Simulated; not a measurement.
The system is Sn2Pt.

```xyz
3
Lattice="0.0000 3.2125 3.2125 3.2125 0.0000 3.2125 3.2125 3.2125 0.0000" Properties=species:S:1:pos:R:3 pbc="T T T"
Pt    0.0000    0.0000    0.0000
Sn    4.8187    4.8187    4.8187
Sn    1.6062    1.6062    1.6062
```

Base run:

```yaml
Program: an electronic-structure code
Functional: PBEsol
Potentials_or_basis: all-electron LAPW, scalar-relativistic
Cutoff: 265 eV
Density_cutoff: 1059 eV
Basis_error_allowed: 0.001 eV/atom
k_mesh: 7 × 7 × 7
Occupations: fermi-dirac, width 0.05 eV
Spin: no spin polarisation
```

Its results: pressure 1.7 GPa.

Task: After a change of settings the same cell gave: pressure -0.9 GPa. Which change was it?
A. basis error allowed from 0.001 eV/atom to 0.002 eV/atom
B. functional from PBEsol to LDA; basis error allowed from 0.001 eV/atom to 0.002 eV/atom
C. potentials or basis from all-electron LAPW, scalar-relativistic to all-electron LAPW, non-relativistic; basis error allowed from 0.001 eV/atom to 0.002 eV/atom
D. potentials or basis from all-electron LAPW, scalar-relativistic to all-electron PAW datasets made for the crystal

Result: B.

Not every run made on this cell is shown here.

Wall-clock times with 3 atoms in the input: PBEsol single point, 7.2 s on 2 threads of Arm Neoverse V2; LDA band structure, 15 s on 2 threads of Arm Neoverse V1; PBEsol band structure (4 runs), 11 to 18 s each on 2 threads of Arm Neoverse V2. This isn't a like-for-like benchmark. The hosts were shared, and the program was a development build.
